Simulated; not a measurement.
**SiO₂: moving Si off its site**

SiO₂, P3_121, a = 5.020 Å, c = 5.509 Å. The program: PBE, PAW, 420 eV, Γ-centred 6×6×4 mesh on 9 atoms, Gaussian smearing 0.05 eV; no spin polarisation.

```
CELL_PARAMETERS angstrom
5.02014 0.00000 0.00000
-2.51007 4.34757 0.00000
0.00000 0.00000 5.50896
ATOMIC_POSITIONS crystal
Si 0.47651 0.00000 0.33333
Si 0.00000 0.47651 0.66667
Si 0.52349 0.52349 0.00000
O 0.41446 0.25578 0.20544
O 0.74422 0.15869 0.53877
O 0.84131 0.58554 0.87211
O 0.25578 0.41446 0.79456
O 0.15869 0.74422 0.46123
O 0.58554 0.84131 0.12789
```

Atom 1 (Si) moves by x along the unit vector (-0.587, 0.684, -0.433), with its periodic images; all else is held. y is the free energy of the cell over the start, F the force along the path summed over the moved atoms.

| x (Å) | y (meV) | F (eV/Å) |
| --- | --- | --- |
| -0.200 | ? | ? |
| -0.150 | 390.6 | 4.63 |
| -0.100 | 186.9 | 3.46 |
| -0.050 | 50.3 | 1.94 |
| 0.000 | 0.0 | 0.00 |
| 0.050 | 58.7 | -2.44 |
| 0.100 | 254.2 | -5.50 |
| 0.150 | 621.2 | -9.33 |
| 0.175 | 882.1 | -11.59 |
| 0.200 | 1202.9 | -14.12 |

Q: Fit y = c2 x² + c3 x³ + c4 x⁴ to the energies of the other rows, give the force constant, and predict energy and force of the missing row.

A: Least squares on the rows shown. y = 21572 x² + 34166 x³ + 41390 x⁴. The force constant is 2 c2 = 43.1 eV/Å² (for all images moving together, not for a lone atom). The force −dy/dx at the missing row is 5.85 eV/Å (computed 5.51). At x = -0.200 the fit asked for gives 655.8 meV. The run gave 645.2 meV, so the fit is 10.6 meV too high, a small miss on the scale of the series.

Time and hardware: 10 of the runs behind this (PBE single point; inputs of 9 atoms) took 5.6 to 8.8 s of wall time each (median 6.6 s), on 2 threads of Intel Xeon 6975P-C (Granite Rapids) or Intel Xeon at 2.5 GHz (Skylake/Cascade Lake). Launch command: `dft run input.yaml --threads 2 --pin off --max-ram 5120MiB --backend cpu --events-out ev --progress --plain --runs-dir out`. The hosts were shared with other jobs. The program was a development build.
